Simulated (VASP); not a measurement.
# ZrO₂: electric field gradients, by potentials

ZrO₂, Pca2_1 (no. 29), 12 atoms in the cell.

| Potentials | Vzz of O (V/Å²) | Vzz of Zr (V/Å²) |
|---|---|---|
| Zr_sv, O | 20.30 | -44.48 |
| Zr_sv_GW, O_GW | 20.30 | -44.16 |
| Zr_sv, O_h | 20.28 | -44.50 |

Limits: The O sites differ; the column shows the first in the POSCAR; where the asymmetry is near 1, two components of opposite sign are almost equal, so the sign of Vzz can flip with a small change.

## Input of the first row

INCAR:
```
GGA      = PE             # functional
PREC     = Accurate       # precision mode
ENCUT    = 950            # plane-wave cutoff, eV
EDIFF    = 1E-7           # SCF threshold, eV
LREAL    = False          # projectors in reciprocal space
LASPH    = True           # aspherical terms in the spheres
ALGO     = Normal         # electronic algorithm
NELM     = 120            # most SCF steps
LWAVE    = False          # write WAVECAR
LCHARG   = False          # write CHGCAR
ISMEAR   = 0              # smearing method
SIGMA    = 0.02           # smearing width, eV
KPAR     = 4            
LEFG     = True         
QUAD_EFG = -176 -25.58   
```

KPOINTS:
```
k-points
0
Gamma
  5 5 5
```

POSCAR:
```
ZrO2
1.0
    5.2600000000      0.0000000000      0.0000000000
    0.0000000000      5.0680000000      0.0000000000
    0.0000000000      0.0000000000      5.0770000000
Zr O
4 8
Direct
    0.5300000000      0.7330000000      0.2500000000
    0.4700000000      0.2670000000      0.7500000000
    0.0300000000      0.2670000000      0.2500000000
    0.9700000000      0.7330000000      0.7500000000
    0.7290000000      0.4630000000      0.5000000000
    0.2710000000      0.5370000000      0.0000000000
    0.2290000000      0.5370000000      0.5000000000
    0.7710000000      0.4630000000      0.0000000000
    0.8610000000      0.9320000000      0.3940000000
    0.1390000000      0.0680000000      0.8940000000
    0.3610000000      0.0680000000      0.3940000000
    0.6390000000      0.9320000000      0.8940000000
```

Commands:
```
cat potpaw_PBE.64/Zr_sv/POTCAR potpaw_PBE.64/O/POTCAR > POTCAR
mpirun -np 4 vasp_std > vasp.out
```

Changes of the last row against the first:
```
- cat potpaw_PBE.64/Zr_sv/POTCAR potpaw_PBE.64/O/POTCAR > POTCAR
+ cat potpaw_PBE.64/Zr_sv/POTCAR potpaw_PBE.64/O_h/POTCAR > POTCAR
```

VASP 6.6.1 took 110 s on 4 cores (Intel Xeon 6975P-C (Granite Rapids)), a shared host.
